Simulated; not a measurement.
Start of a relaxation, Pt put at a top Ti site (TiSi$_{2}$, Cmcm (No. 63), (0 1 0) face):

```
CELL_PARAMETERS angstrom
3.51705 0.00000 0.00000
0.00000 3.55562 0.00000
0.00000 0.00000 30.38289
ATOMIC_POSITIONS crystal
Si 0.00000 0.25000 0.27976
Si 0.50000 0.75000 0.28001
Ti 0.50000 0.25000 0.34470
Si 0.00000 0.75000 0.36337
Si 0.00000 0.25000 0.41607
Ti 0.50000 0.75000 0.43474
Si 0.50000 0.25000 0.49987
Si 0.00000 0.75000 0.50034
Ti 0.00000 0.25000 0.56460
Si 0.50000 0.75000 0.58680
Si 0.50000 0.25000 0.64493
Ti 0.00000 0.75000 0.64978
Pt 0.00000 0.75000 0.74721
```

The calculation used an electronic-structure code, DFT PBEsol, scalar-relativistic, plane waves, PAW. Plane waves to 420 eV, a k mesh through Γ of 8×8×1 on the computed 13-atom cell and Gaussian smearing (0.10 eV); no spin polarisation. A dipole correction removes the field between periodic images along c.

Atoms 1, 2, 3, 4, 5, 6 (counted from 1) are held. The cell is fixed. Force threshold 0.03 eV/Å.

(1) Where does it end?

The end is the local minimum or symmetric point that this start leads to.

Spin–orbit coupling is left out, which can shift energies with elements as heavy as these.

Results:

(1) The energy falls by 1.573 eV in 8 steps, to:

```xyz
13
Lattice="3.5170 0.0000 0.0000 0.0000 3.5556 0.0000 0.0000 0.0000 30.3829" Properties=species:S:1:pos:R:3 pbc="T T T"
Si    0.0000    0.8889    8.5000
Si    1.7585    2.6667    8.5075
Ti    1.7585    0.8889   10.4728
Si    0.0000    2.6667   11.0401
Si    0.0000    0.8889   12.6415
Ti    1.7585    2.6667   13.2088
Si    1.7585    0.8889   15.1681
Si    0.0000    2.6667   15.1845
Ti    0.0000    0.8889   17.1407
Si    1.7585    2.6667   17.7532
Si    1.7585    0.8889   19.3989
Ti    0.0000    2.6667   19.9082
Pt    0.0000    2.6667   22.1306
```

The reference crystal is a form of TiSi2, which isn't its usual structure.

Cost: 1 run of about 5.8 core-minutes, on Intel Xeon Platinum 8488C (Sapphire Rapids) (shared hosts).